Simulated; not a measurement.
# Ir4W (P1): convergence with smearing width

Aim: find how far smearing width must go before the results for Ir4W settle, at PBEsol. This setting moves, with any that are tied to it; all else stays.

Everything below comes from runs of the program. Logs are shortened: lines on timing, memory, paths and dates and some standing lists are left out, and cuts for length are marked.

### 1 The cell of the first run

The typed cell holds 5 atoms: a = 11.422 Å, b = 11.422 Å, c = 11.422 Å, α = 13.86°, β = 13.86°, γ = 13.86°.

The cell comes from a database or a generator and needn't be the stable form of this composition.

The cell isn't the ideal one: atoms moved at random, drawn with an rms of 0.05 Å.

### 2 With smearing width 0.3 eV

File input.yaml:

```yaml
crystal:
  lattice:
    - [1.3778399727, 0.7954962791, 11.3105617925]
    - [-1.3778399727, 0.7954962791, 11.3105617925]
    - [0.0, -1.5909925582, 11.3105617925]
  atoms:
    - { symbol: Ir, position: [0.409854, 0.38792, 0.396185] }
    - { symbol: Ir, position: [0.812188, 0.817242, 0.775464] }
    - { symbol: Ir, position: [0.178385, 0.213447, 0.204618] }
    - { symbol: Ir, position: [0.601439, 0.607472, 0.590548] }
    - { symbol: W, position: [-0.00965, -0.017089, 0.027023] }
hamiltonian:
  xc: pbesol
  pseudopotentials: { kind: paw }
kpoints:
  mp_grid: { grid: [8, 8, 8] }
scf:
  occupations: { method: methfessel_paxton, width: 0.3 }
output:
  forces: true
  stress: true
  eigenvalues: true
```

Potentials or basis: built-in PAW.

Run with:

```console
dft run input.yaml --threads 2 --pin off --max-ram 5632MiB --backend cpu --events-out ev --progress --plain --runs-dir out
```

Wall time 57 s (2 threads of Arm Neoverse N1, shared host); peak memory 0.83 GiB.

Results:

- Free energy: -57452.7092 eV
- Pressure: -10.7 GPa
- Largest force: 0.681 eV/Å
- Band gap on the k mesh: none (metal or under the smearing width)

### 3 With smearing width 0.2 eV

input.yaml: that of step 2 with these lines changed.

```diff
@@ -17,3 +17,3 @@
 scf:
-  occupations: { method: methfessel_paxton, width: 0.3 }
+  occupations: { method: methfessel_paxton, width: 0.2 }
 output:
```

Potentials or basis: built-in PAW.

Run with:

```console
dft run input.yaml --threads 2 --pin off --max-ram 5632MiB --backend cpu --events-out ev --progress --plain --runs-dir out
```

Run time: 57 s. Hardware: 2 threads of Arm Neoverse N1, shared host; peak memory 0.84 GiB.

Results:

```yaml
Free_energy: -57452.7040 eV
Pressure: -10.8 GPa
Largest_force: 0.682 eV/Å
Band_gap_on_the_k_mesh: none (metal or under the smearing width)
```

### 4 With smearing width 0.15 eV

input.yaml: that of step 3 with these lines changed.

```diff
@@ -17,3 +17,3 @@
 scf:
-  occupations: { method: methfessel_paxton, width: 0.2 }
+  occupations: { method: methfessel_paxton, width: 0.15 }
 output:
```

Run with:

```console
dft run input.yaml --threads 2 --pin off --max-ram 5632MiB --backend cpu --events-out ev --progress --plain --runs-dir out
```

Wall time 57 s (2 threads of Arm Neoverse N1, shared host); peak memory 0.84 GiB.

Results:

* Free energy: -57452.7033 eV
* Pressure: -10.8 GPa
* Largest force: 0.686 eV/Å
* Band gap on the k mesh: none (metal or under the smearing width)

### 5 With smearing width 0.1 eV

input.yaml: that of step 4 with these lines changed.

```diff
@@ -17,3 +17,3 @@
 scf:
-  occupations: { method: methfessel_paxton, width: 0.15 }
+  occupations: { method: methfessel_paxton, width: 0.1 }
 output:
```

Run with:

```console
dft run input.yaml --threads 2 --pin off --max-ram 5632MiB --backend cpu --events-out ev --progress --plain --runs-dir out
```

Run time: 57 s. Hardware: 2 threads of Arm Neoverse N1, shared host; peak memory 0.84 GiB.

What came out:

```yaml
Free_energy: -57452.7024 eV
Pressure: -10.8 GPa
Largest_force: 0.694 eV/Å
Band_gap_on_the_k_mesh: none (metal or under the smearing width)
```

### 6 With smearing width 0.05 eV

input.yaml: that of step 5 with these lines changed.

```diff
@@ -17,3 +17,3 @@
 scf:
-  occupations: { method: methfessel_paxton, width: 0.1 }
+  occupations: { method: methfessel_paxton, width: 0.05 }
 output:
```

Potentials or basis: built-in PAW.

Run with:

```console
dft run input.yaml --threads 2 --pin off --max-ram 5632MiB --backend cpu --events-out ev --progress --plain --runs-dir out
```

Run time: 57 s. Hardware: 2 threads of Arm Neoverse N1, shared host; peak memory 0.84 GiB.

It converged, with:

```
Free energy            : -57452.7004 eV
Pressure               : -10.8 GPa
Largest force          : 0.701 eV/Å
Band gap on the k mesh : none (metal or under the smearing width)
```

### 7 With smearing width 0.025 eV

input.yaml: that of step 6 with these lines changed.

```diff
@@ -17,3 +17,3 @@
 scf:
-  occupations: { method: methfessel_paxton, width: 0.05 }
+  occupations: { method: methfessel_paxton, width: 0.025 }
 output:
```

Run with:

```console
dft run input.yaml --threads 2 --pin off --max-ram 5632MiB --backend cpu --events-out ev --progress --plain --runs-dir out
```

Run time: 57 s. Hardware: 2 threads of Arm Neoverse N1, shared host; peak memory 0.84 GiB.

It converged, with:

```yaml
Free_energy: -57452.6999 eV
Pressure: -10.8 GPa
Largest_force: 0.707 eV/Å
Band_gap_on_the_k_mesh: none (metal or under the smearing width)
```

### 8 With smearing width 0.01 eV

input.yaml: that of step 7 with these lines changed.

```diff
@@ -17,3 +17,3 @@
 scf:
-  occupations: { method: methfessel_paxton, width: 0.025 }
+  occupations: { method: methfessel_paxton, width: 0.01 }
 output:
```

Run with:

```console
dft run input.yaml --threads 2 --pin off --max-ram 5632MiB --backend cpu --events-out ev --progress --plain --runs-dir out
```

It took 67 s on 2 threads of Arm Neoverse N1, shared host; peak memory 0.84 GiB.

Results (log left out):

| Property | Result |
| --- | --- |
| Free energy | -57452.7000 eV |
| Pressure | -10.8 GPa |
| Largest force | 0.711 eV/Å |
| Band gap on the k mesh | none (metal or under the smearing width) |

### 9 With smearing width 0.005 eV

input.yaml: that of step 8 with these lines changed.

```diff
@@ -17,3 +17,3 @@
 scf:
-  occupations: { method: methfessel_paxton, width: 0.01 }
+  occupations: { method: methfessel_paxton, width: 0.005 }
 output:
```

Potentials or basis: built-in PAW.

Run with:

```console
dft run input.yaml --threads 2 --pin off --max-ram 5632MiB --backend cpu --events-out ev --progress --plain --runs-dir out
```

What it wrote:

```text
Warning: RAYON_NUM_THREADS=2 ignored (pool sized by the plan → 2); use --threads N
basis.fft_grid_basis auto: the FFT boxes are laid along the combinations [[1, 0, -1], [0, 1, -1], [0, 0, 1]] of the cell's own vectors, 2.756, 2.756 and 11.422 Å long. The dense box has 20×20×80 points. Along the cell's own vectors, as sized, it would have 80×80×80, 16.00 times as many. basis.fft_grid_basis: typed keeps the cell's own vectors: state it where this run's energies or levels are differenced outside the engine with another run's, or held beside a run that keeps those vectors.
Engine: dft, aarch64-unknown-linux-gnu
Pseudopotentials: kind: paw
Pseudopotential: Ir, paw, valence charge 17, recommended cutoff 420 eV (normal), Ir.paw
Pseudopotential: W, paw, valence charge 14, recommended cutoff 420 eV (normal), W.paw
Functional definition: PBEsol
  exchange = pbesol_x
  correlation = pbesol_c
Crystal: 5 atoms, lattice volume = 74.383 Å³
Basis set: ecut = 420 eV, 1453 PW (Γ), FFT grids on a1−a3, a2−a3, a3, exchange–correlation on 40×40×160 points (8 copies of the dense FFT grid, shifted against one another)
[... 39 lines left out ...]
  E_xc         = -1329.295768
  E_vxc        = -1434.874011  (∫ρ·V_xc dr)
  E_paw        = -44790.354554  (= ΣΔE_a)
  E_vpaw       = -1064.423294  (= ΣTr[D̂ρ^β])
  E_aug_tail   = 0.000167  (compensation charges beyond the density's cutoff)
  E_ewald      = -11336.023574
  E_core_change = 1.282931  (= ΣΔE_core)
  E_smearing   = -0.000012  (= −TS)
  E_closure    = 0.000000  (closes the sum)
  Σ components = -57452.699970   (vs F -57452.699970, Δ=0.00e0)
--- Forces (eV/Å), atoms counted from 1 ---
  atom   1  Ir    -0.11291748    -0.09592272     0.69554057
  atom   2  Ir    -0.04360409    -0.31227348    -0.55813780
  atom   3  Ir     0.18542674     0.21697677     0.26173004
  atom   4  Ir    -0.00062175    -0.16419039     0.00285505
  atom   5  W     -0.02828409     0.35540986    -0.40199948
  max |Σ_I F_I| component: 1.16e-5 eV/Å
--- Stress (GPa, compression-positive) ---
      -11.492036       0.154421      -0.166289
        0.154421     -11.142995       0.641217
       -0.166289       0.641217      -9.707963
  P = ⅓ Tr σ = -10.7810 GPa (-107.810 kbar)
--- Band table (eV; the first three rows and the last of 260) ---
  k-point 0: bands = ["-68.7756", "-68.6815", "-68.5759", "-68.5676", "-49.8793", "-25.8376", "-25.4940", "-25.3651", "-25.3410", "-25.3269", "-25.2594", "-25.2475", "-25.2319", "-25.1831", "-25.1763", "-25.1750", "-25.1670", "-14.2744", "-13.4949", "-13.4873", "13.4956", "15.0073", "15.1087", "16.3375", "16.8706", "19.7343", "20.1681", "20.3857", "20.4036", "20.5077", "20.5202", "20.6695", "20.7171", "20.8420", "20.8996", "21.2569", "22.3151", "22.3512", "22.3902", "22.5830", "22.7550", "22.8734", "23.0538", "23.1265", "24.3425", "24.4191", "24.4768", "24.5193", "27.3311", "27.3811"]
  k-point 1: bands = ["-68.7698", "-68.6768", "-68.5708", "-68.5625", "-49.8631", "-25.8147", "-25.5169", "-25.4146", "-25.3649", "-25.3480", "-25.2939", "-25.2706", "-25.2635", "-25.2477", "-25.2205", "-25.1977", "-25.1937", "-14.2483", "-13.6834", "-13.5310", "14.0877", "15.4854", "15.7126", "16.8797", "17.4385", "19.3418", "19.8269", "20.0174", "20.2178", "20.4602", "20.7617", "20.7996", "20.8496", "20.9514", "21.1317", "21.3435", "21.3688", "21.6952", "22.1122", "22.2716", "22.5423", "22.9168", "23.3829", "23.4559", "24.2388", "24.4800", "24.8566", "26.0048", "27.3440", "27.9362"]
  k-point 2: bands = ["-68.7558", "-68.6655", "-68.5584", "-68.5500", "-49.8237", "-25.7714", "-25.6635", "-25.5131", "-25.4617", "-25.4293", "-25.4137", "-25.3833", "-25.3112", "-25.2903", "-25.2452", "-25.2413", "-25.2363", "-14.1848", "-14.1228", "-13.6335", "15.5789", "16.4575", "16.8487", "17.7143", "18.3803", "18.5897", "19.1251", "19.6019", "19.7572", "19.9177", "20.1721", "20.6787", "21.0319", "21.0960", "21.4696", "21.7120", "21.9130", "22.0077", "22.4374", "22.6472", "22.9802", "23.1385", "23.5211", "23.7856", "24.3631", "25.1237", "26.1817", "27.2211", "28.1162", "28.7832"]
  k-point 259: bands = ["-68.7756", "-68.6815", "-68.5759", "-68.5676", "-49.8793", "-25.8381", "-25.4895", "-25.3655", "-25.3435", "-25.3320", "-25.2594", "-25.2473", "-25.2279", "-25.1831", "-25.1763", "-25.1750", "-25.1669", "-14.2744", "-13.4949", "-13.4873", "13.7703", "14.1205", "16.0068", "16.1715", "16.8329", "20.0316", "20.1582", "20.3679", "20.3867", "20.4748", "20.5329", "20.6414", "20.7307", "20.7715", "20.7919", "20.8248", "21.8210", "22.1973", "22.2699", "22.7222", "22.8857", "23.3994", "23.5090", "23.6280", "23.8571", "24.0725", "24.6052", "24.6829", "27.3603", "27.4081"]
```

Wall time 61 s (2 threads of Arm Neoverse N1, shared host); peak memory 0.84 GiB.

Results:

```
Free energy            : -57452.7000 eV
Pressure               : -10.8 GPa
Largest force          : 0.711 eV/Å
Band gap on the k mesh : none (metal or under the smearing width)
```

### 10 Result

```csv
smearing width,"energy less the tightest run, at zero smearing (meV/atom)",pressure (GPa),largest force (eV/Å),SCF cycles,CPU time (s),peak memory (GiB)
0.3 eV,-0.73,-10.72,0.681,7,110,0.83
0.2 eV,-0.57,-10.77,0.682,7,110,0.84
0.15 eV,-0.60,-10.78,0.686,7,110,0.84
0.1 eV,-0.33,-10.78,0.694,7,110,0.84
0.05 eV,0.00,-10.78,0.701,7,110,0.84
0.025 eV,0.00,-10.79,0.707,7,110,0.84
0.01 eV,0.00,-10.78,0.711,8,130,0.84
0.005 eV,0.00,-10.78,0.711,8,120,0.84
```

Against the tightest run, the energy stays within 1 meV/atom from 0.3 eV on; the pressure stays within 0.1 GPa from 0.3 eV on; the largest force stays within 0.005 eV/Å from 0.025 eV on. Narrower smearing needs a denser k mesh, so at a fixed mesh the narrowest width isn't the most accurate. The tightest run that finished is the yardstick and may itself not be fully converged.

Caveats: the PAW data sets come from PBE, with cores solved anew for the run's functional, which leaves a small shift of forces and pressure.
